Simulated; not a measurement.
# SnAs (Fm-3m): notebook

One crystal, SnAs, is run at these levels: PBE, PBEsol; tasks: band structure.

Everything below comes from runs of the program. Logs are shortened: lines on timing, memory, paths and dates and some standing lists are left out, and cuts for length are marked.

### 1 Starting point

The structure is cubic, space group Fm-3m (No. 225). Conventional cell: a = 5.681 Å, b = 5.681 Å, c = 5.681 Å, α = 90.00°, β = 90.00°, γ = 90.00°. Around Sn (site symmetry m-3m) lie 6 As at 2.84 Å. Around As (site symmetry m-3m) lie 6 Sn at 2.84 Å.

### 2 Band structure, PBE, spin-orbit coupling, no magnetisation

input.yaml

```yaml
crystal:
  lattice:
    - [0.0, 2.8405, 2.8405]
    - [2.8405, 0.0, 2.8405]
    - [2.8405, 2.8405, 0.0]
  atoms:
    - { symbol: Sn, position: [0.0, 0.0, 0.0] }
    - { symbol: As, position: [0.5, 0.5, 0.5] }
kpoints:
  mp_grid: { grid: [6, 6, 6] }
  band_path:
    path:
      - [0.0, 0.0, 0.0]
      - [0.5, 0.0, 0.5]
      - [0.5, 0.25, 0.75]
      - [0.375, 0.375, 0.75]
      - [0.0, 0.0, 0.0]
      - [0.5, 0.5, 0.5]
      - [0.625, 0.25, 0.625]
      - [0.5, 0.25, 0.75]
    npoints: 8
scf:
  occupations: { method: fermi_dirac, width: 0.05 }
hamiltonian:
  xc: pbe
  pseudopotentials: { kind: all_electron, lapw: { basis_error: 0.001 } }
magnetization:
  noncollinear: true
  spin_orbit: true
output:
  forces: true
  stress: true
  eigenvalues: true
```

Potentials or basis: all-electron LAPW, relativistic spinors.

Launch:

```console
$ dft run input.yaml --threads 1 --pin off --max-ram 3072MiB --backend cpu --events-out ev --progress --plain --runs-dir out
```

What it wrote:

```text
Warning: RAYON_NUM_THREADS=1 ignored (pool sized by the plan → 1); use --threads N
LAPW: plane waves up to 7.728 Å⁻¹, error target 1.0e-3 eV per atom; Dirac's equation on spinors; As in spheres of 1.371 Å, 23 of its electrons in bands; Sn in spheres of 1.469 Å, 22 of its electrons in bands (how accurate: hamiltonian.pseudopotentials.lapw.basis_error, Limitations)
Engine: dft, aarch64-unknown-linux-gnu
Pseudopotentials: kind: all_electron
Pseudopotential: Sn, LAPW, valence charge 22, lapw/all_electron/dirac/gaussian/Sn, Dirac's equation, gaussian nucleus
Pseudopotential: As, LAPW, valence charge 23, lapw/all_electron/dirac/gaussian/As, Dirac's equation, gaussian nucleus
Functional definition: PBE
  parameter kappa = 0.804
  parameter beta = 0.06672455060314922
  exchange = pbe_x(kappa = kappa, mu = beta*pi^2/3)
  correlation = pbe_c(beta = beta)
non-collinear run that drives no moment, with spin-orbit: no starting moment large enough to seed its density (crystal.atoms[].spin), no starting occupations that ask for one, no magnetisation constraint and no magnetic field, so the semilocal B_xc is pinned to zero
Crystal: 2 atoms, lattice volume = 45.837 Å³
Basis set: ecut = 227.54051928248725 eV, 339 PW (Γ), exchange–correlation at level 2
Bands: 54, of which v1, the nominal top of the filled ones, is band 45 counted from 1 (44 counted from 0)
Symmetry: 48 space group operations + 48 with time reversal
Magnetic group: BNS 225.117 (UNI 1619), of the structure as read, at distance tolerance 3.6e-5 Å
k-points: 16 of 216
Non-local potential: Sn, projectors of the file, none
Non-local potential: As, projectors of the file, none
Initial density: superposition of atomic densities (chi_scale 0.1, normalization cell, long waves kept (reshape's long-wave potential 0.00 eV rms))
Initial wavefunctions: plane waves of lowest kinetic energy (no species holds an atomic orbital)
Functional: x = pbe(κ = 0.804, μ = 0.2195149727645171), c = pbe(β = 0.06672455060314922)
iter 1 solved again at ethr=7.00e-4 eV; its pass at ethr=1.00e-1 eV (dr2=3.15e-1 eV) is discarded
SCF iter   1: F=—  HF=-229665.961263 eV  |F-HF|=—  |Δ(HF+E_count)|=         —  Δρ=1.98e-2  dr2=3.15e-1  dr2_m=0.00e0 (ungated)  ethr=7.00e-4  |M|=0.00e0 ∫|m|=0.00e0 μB  β_m=0.30  ⟨swp⟩=2.3  Hψ=5465  notcnv=0
preconditioner: auto → none  [insulator: Δε(μ)=0.255 eV  Ē_g=18.133 eV  σ=0.050 eV  W_gap=0.82  n_scr=14 (ndim 8)  ℏωp=23.9 eV  f_vac=0.000  D(μ)=0.82/eV (n_scr^D=0)  ε∞_Penn≈2.7]
SCF iter   2: F=—  HF=-229665.873609 eV  |F-HF|=—  |Δ(HF+E_count)|=   8.77e-2  Δρ=1.01e-2  dr2=6.14e-2  dr2_m=0.00e0 (ungated)  ethr=7.00e-4  |M|=0.00e0 ∫|m|=0.00e0 μB  β_m=0.39  ⟨swp⟩=2.0  Hψ=2652  notcnv=0
SCF iter   3: F=—  HF=-229665.866937 eV  |F-HF|=—  |Δ(HF+E_count)|=   6.67e-3  Δρ=3.92e-3  dr2=6.23e-3  dr2_m=0.00e0 (ungated)  ethr=1.36e-4  |M|=0.00e0 ∫|m|=0.00e0 μB  β_m=0.54  ⟨swp⟩=2.0  Hψ=2565  notcnv=0
iter 4 solved again at ethr=4.28e-7 eV; its pass at ethr=1.38e-5 eV (dr2=1.93e-4 eV) is discarded
SCF iter   4: F=—  HF=-229665.868638 eV  |F-HF|=—  |Δ(HF+E_count)|=   1.70e-3  Δρ=7.04e-4  dr2=1.93e-4  dr2_m=0.00e0 (ungated)  ethr=4.28e-7  |M|=0.00e0 ∫|m|=0.00e0 μB  β_m=0.55  ⟨swp⟩=2.0  Hψ=4293  notcnv=0
SCF iter   5: F=—  HF=-229665.868690 eV  |F-HF|=—  |Δ(HF+E_count)|=   5.23e-5  Δρ=9.07e-5  dr2=5.03e-6  dr2_m=0.00e0 (ungated)  ethr=4.28e-7  |M|=0.00e0 ∫|m|=0.00e0 μB  β_m=0.57  ⟨swp⟩=2.6  Hψ=2540  notcnv=0
SCF iter   6: F=—  HF=-229665.868691 eV  |F-HF|=—  |Δ(HF+E_count)|=   1.47e-6  Δρ=2.27e-5  dr2=2.70e-7  dr2_m=0.00e0 (ungated)  ethr=1.12e-8  |M|=0.00e0 ∫|m|=0.00e0 μB  β_m=0.62  ⟨swp⟩=2.6  Hψ=2540  notcnv=0
SCF iter   7: F=-229665.868692 eV  HF=-229665.868692 eV  |F-HF|=2.35e-8  |Δ(HF+E_count)|=   2.45e-7  Δρ=5.70e-6  dr2=1.02e-8  dr2_m=0.00e0 (ungated)  ethr=5.99e-10  |M|=0.00e0 ∫|m|=0.00e0 μB  ⟨swp⟩=3.0  Hψ=2642  notcnv=0
SCF 1 converged in 7 iterations: F = -229665.868692 eV  dr2 = 1.02e-8
NSCF: frozen V_eff on 57 k-points
SCF converged after 7 iterations
Magnetization: |M| = 0.0000 μB,  M = (+0.0000, +0.0000, +0.0000) μB
Absolute magnetization: 0.0000 μB (∫|m|)
  site 0: m = (+0.0000, +0.0000, +0.0000) μB, |m| = 0.0000 μB  (R = 1.47 Å)
  site 1: m = (+0.0000, +0.0000, +0.0000) μB, |m| = 0.0000 μB  (R = 1.37 Å)
Free energy (F): -229665.868692 eV
Harris-Foulkes:  -229665.868692 eV  (|F-HF|=2.35e-8)
Internal energy: -229665.862020 eV  (E = F + TS)
E sigma→0 (E₀):  -229665.865356 eV
Entropy (-TS):   -0.006672 eV (-3.336 meV/atom)
Fermi energy:    13.213928 eV
--- Per-component energies (eV) ---
  E_band       = -1926.700289
  E_kinetic    = 239950.594554
  E_xc         = -6783.337766
  E_electrostatic = -462833.118808  (all electrons and nuclei)
  E_smearing   = -0.006672  (= −TS)
  E_closure    = 0.000000  (closes the sum)
  E_atoms      = -229657.321134  (free atoms, spherical and without spin; not in F)
  Σ components = -229665.868692   (vs F -229665.868692, Δ=0.00e0)
  Basis errors (estimates in eV, not in F): energy 3.4e-4 per atom: plane waves 3.2e-4 (1.8e-4 summed), levels above the bands 7.1e-57, relativity 7.4e-8, radial functions 1.6e-5, core shells 9.5e-9; eigenvalues (radial functions only) 1.3e-6; not estimated: angular momenta, meshes, grids; target (lapw.basis_error) 1.0e-3; muffin-tin radii As 1.371 Å, Sn 1.469 Å
--- Forces (eV/Å), atoms counted from 1 ---
  atom   1  Sn     0.00000000     0.00000000     0.00000000
  atom   2  As    -0.00000000    -0.00000000     0.00000000
  max |Σ_I F_I| component: 2.22e-25 eV/Å
--- Stress (GPa, compression-positive) ---
        4.534645       0.000000       0.000000
        0.000000       4.534645       0.000000
        0.000000       0.000000       4.534645
  P = ⅓ Tr σ = 4.5346 GPa (45.346 kbar)
--- Band table (eV; the first three rows and the last of 16) ---
  k-point 0: bands = ["-171.6444", "-171.6444", "-118.4341", "-118.4341", "-115.9859", "-115.9859", "-113.4126", "-113.4126", "-113.4126", "-113.4126", "-77.0501", "-77.0501", "-69.4863", "-69.4863", "-69.4863", "-69.4863", "-22.4988", "-22.4988", "-22.4988", "-22.4988", "-21.7729", "-21.7729", "-21.7729", "-21.7729", "-21.7690", "-21.7690", "-8.6724", "-8.6724", "-8.6724", "-8.6724", "-7.6392", "-7.6392", "-7.6392", "-7.6392", "-7.6333", "-7.6333", "0.1427", "0.1427", "11.0158", "11.0158", "12.0614", "12.0614", "12.5109", "12.5109", "12.5109", "12.5109", "18.5727", "18.5727", "19.3514", "19.3514", "19.3514", "19.3514", "19.5222", "19.5222"]
  k-point 1: bands = ["-171.6444", "-171.6444", "-118.4341", "-118.4341", "-115.9859", "-115.9859", "-113.4126", "-113.4126", "-113.4126", "-113.4126", "-77.0501", "-77.0501", "-69.4863", "-69.4863", "-69.4863", "-69.4863", "-22.4987", "-22.4987", "-22.4986", "-22.4986", "-21.7728", "-21.7728", "-21.7726", "-21.7726", "-21.7687", "-21.7687", "-8.6732", "-8.6732", "-8.6701", "-8.6701", "-7.6429", "-7.6429", "-7.6365", "-7.6365", "-7.6297", "-7.6297", "0.4799", "0.4799", "8.9101", "8.9101", "12.2496", "12.2496", "12.5445", "12.5445", "13.7927", "13.7927", "17.2016", "17.2016", "17.7095", "17.7095", "17.8076", "17.8076", "19.6505", "19.6505"]
  k-point 2: bands = ["-171.6444", "-171.6444", "-118.4341", "-118.4341", "-115.9859", "-115.9859", "-113.4126", "-113.4126", "-113.4126", "-113.4126", "-77.0501", "-77.0501", "-69.4864", "-69.4864", "-69.4863", "-69.4863", "-22.4985", "-22.4985", "-22.4981", "-22.4981", "-21.7727", "-21.7727", "-21.7720", "-21.7720", "-21.7683", "-21.7683", "-8.6750", "-8.6750", "-8.6658", "-8.6658", "-7.6508", "-7.6508", "-7.6310", "-7.6310", "-7.6221", "-7.6221", "1.4215", "1.4215", "6.3552", "6.3552", "12.4896", "12.4896", "12.7290", "12.7290", "14.3710", "14.3710", "15.4973", "15.4973", "15.8797", "15.8797", "16.4952", "16.4952", "21.1198", "21.1198"]
  k-point 15: bands = ["-171.6444", "-171.6444", "-118.4341", "-118.4341", "-115.9859", "-115.9859", "-113.4126", "-113.4126", "-113.4126", "-113.4126", "-77.0501", "-77.0501", "-69.4864", "-69.4864", "-69.4864", "-69.4864", "-22.4982", "-22.4982", "-22.4980", "-22.4980", "-21.7724", "-21.7724", "-21.7722", "-21.7722", "-21.7679", "-21.7679", "-8.6732", "-8.6732", "-8.6666", "-8.6666", "-7.6551", "-7.6551", "-7.6365", "-7.6365", "-7.6094", "-7.6094", "3.0170", "3.0170", "6.6843", "6.6843", "7.9962", "7.9962", "9.2051", "9.2051", "12.8252", "12.8252", "17.5414", "17.5414", "17.9035", "17.9035", "21.1738", "21.1738", "21.7964", "21.7964"]
```

Wall time 80 s (1 thread of Arm Neoverse V1, shared host); peak memory 0.41 GiB.

What came out:

```yaml
Free_energy: -229665.8687 eV
Pressure: 4.5 GPa
Band_gap_along_the_path: none (metal or under the smearing width)
```

Levels at the corners of the path, in eV from the Fermi level:
```tsv
point	band 42	band 43	band 44	band 45	band 46	band 47	band 48	band 49	band 50	band 51
Γ	-1.15	-0.70	-0.70	-0.70	-0.70	5.36	5.36	6.14	6.14	6.14
X	-5.20	-3.25	-3.25	-2.98	-2.98	2.98	2.98	7.70	7.70	8.27
W	-4.70	-4.65	-4.65	1.23	1.23	2.51	2.51	6.26	6.26	6.34
K	-5.15	-2.48	-2.48	-1.51	-1.51	4.84	4.84	5.40	5.40	6.61
Γ	-1.15	-0.70	-0.70	-0.70	-0.70	5.36	5.36	6.14	6.14	6.14
L	-0.47	-0.28	-0.28	1.08	1.08	1.57	1.57	1.86	1.86	2.81
U	-5.15	-2.48	-2.48	-1.51	-1.51	4.84	4.84	5.40	5.40	6.61
W	-4.70	-4.65	-4.65	1.23	1.23	2.51	2.51	6.26	6.26	6.34
```

Caveat: the k mesh is thin for a metal, which can move the energy by tens of meV per atom.

### 3 Band structure, PBEsol

Edit input.yaml of step 2 so:

```diff
@@ -9,3 +9,3 @@
 kpoints:
-  mp_grid: { grid: [6, 6, 6] }
+  mp_grid: { grid: [8, 8, 8] }
   band_path:
@@ -20,3 +20,3 @@
       - [0.5, 0.25, 0.75]
-    npoints: 8
+    npoints: 6
 scf:
@@ -24,7 +24,4 @@
 hamiltonian:
-  xc: pbe
+  xc: pbesol
   pseudopotentials: { kind: all_electron, lapw: { basis_error: 0.001 } }
-magnetization:
-  noncollinear: true
-  spin_orbit: true
 output:
```

Potentials or basis: all-electron LAPW, scalar-relativistic.

Launch:

```console
$ dft run input.yaml --threads 1 --pin off --max-ram 3072MiB --backend cpu --events-out ev --progress --plain --runs-dir out
```

Run time: 11 s. Hardware: 1 thread of Arm Neoverse V1, shared host; peak memory 0.29 GiB.

It converged, with:

| Item | Value |
| --- | --- |
| Free energy | -229495.9986 eV |
| Pressure | 1.4 GPa |
| Band gap along the path | none (metal or under the smearing width) |

Levels at the corners of the path, in eV from the Fermi level:
```tsv
point	band 19	band 20	band 21	band 22	band 23	band 24	band 25	band 26	band 27
Γ	-13.27	-2.43	-1.02	-1.02	-1.02	5.66	5.66	5.66	6.10
X	-10.52	-5.90	-5.44	-3.30	-3.30	2.72	7.79	7.79	9.33
W	-10.31	-7.05	-4.87	-4.87	1.05	2.30	6.06	6.06	9.11
K	-10.42	-7.19	-5.36	-2.65	-1.74	4.61	5.23	6.35	7.93
Γ	-13.27	-2.43	-1.02	-1.02	-1.02	5.66	5.66	5.66	6.10
L	-11.11	-8.53	-0.53	-0.53	0.95	1.44	1.44	2.58	9.99
U	-10.42	-7.19	-5.36	-2.65	-1.74	4.61	5.23	6.35	7.93
W	-10.31	-7.05	-4.87	-4.87	1.05	2.30	6.06	6.06	9.11
```

Caveat: spin-orbit coupling is left out, which moves the levels of the heavy elements.

### 4 Band structure, PBEsol, spin-orbit coupling, no magnetisation

Edit input.yaml of step 3 so:

```diff
@@ -9,3 +9,3 @@
 kpoints:
-  mp_grid: { grid: [8, 8, 8] }
+  mp_grid: { grid: [6, 6, 6] }
   band_path:
@@ -20,3 +20,3 @@
       - [0.5, 0.25, 0.75]
-    npoints: 6
+    npoints: 10
 scf:
@@ -26,2 +26,5 @@
   pseudopotentials: { kind: all_electron, lapw: { basis_error: 0.001 } }
+magnetization:
+  noncollinear: true
+  spin_orbit: true
 output:
```

Potentials or basis: all-electron LAPW, relativistic spinors.

Launch:

```console
$ dft run input.yaml --threads 1 --pin off --max-ram 3072MiB --backend cpu --events-out ev --progress --plain --runs-dir out
```

It took 64 s on 1 thread of Arm Neoverse V2, shared host; peak memory 0.4 GiB.

The run converged. Its results:

* Free energy: -229548.4085 eV
* Pressure: 1.1 GPa
* Band gap along the path: none (metal or under the smearing width)

Levels at the corners of the path, in eV from the Fermi level:
```csv
point,band 42,band 43,band 44,band 45,band 46,band 47,band 48,band 49,band 50,band 51
Γ,-1.14,-0.69,-0.69,-0.69,-0.69,5.33,5.33,6.11,6.11,6.11
X,-5.23,-3.25,-3.25,-2.98,-2.98,2.92,2.92,7.67,7.67,8.25
W,-4.72,-4.66,-4.66,1.24,1.24,2.48,2.48,6.22,6.22,6.30
K,-5.17,-2.48,-2.48,-1.53,-1.53,4.79,4.79,5.39,5.39,6.57
Γ,-1.14,-0.69,-0.69,-0.69,-0.69,5.33,5.33,6.11,6.11,6.11
L,-0.45,-0.26,-0.26,1.03,1.03,1.53,1.53,1.84,1.84,2.78
U,-5.17,-2.48,-2.48,-1.53,-1.53,4.79,4.79,5.39,5.39,6.57
W,-4.72,-4.66,-4.66,1.24,1.24,2.48,2.48,6.22,6.22,6.30
```

Caveat: the k mesh is thin for a metal, which can move the energy by tens of meV per atom.

### 5 Summary

| level | potentials or basis | spin | k mesh | pressure (GPa) |
| --- | --- | --- | --- | --- |
| PBE | all-electron LAPW, relativistic spinors | SOC, no magnetisation | 6 × 6 × 6 | 4.5 |
| PBEsol | all-electron LAPW, scalar-relativistic | off | 8 × 8 × 8 | 1.4 |
| PBEsol | all-electron LAPW, relativistic spinors | SOC, no magnetisation | 6 × 6 × 6 | 1.1 |

Alike in all rows: task band structure; cell as given; cutoff (eV) 228; smearing fermi-dirac 0.05 eV; basis error allowed 0.001 eV/atom.

Caveats: the k mesh is thin for a metal, which can move the energy by tens of meV per atom (some runs); spin-orbit coupling is left out, which moves the levels of the heavy elements (some runs).

Compare energies only between runs with the same functional and basis.
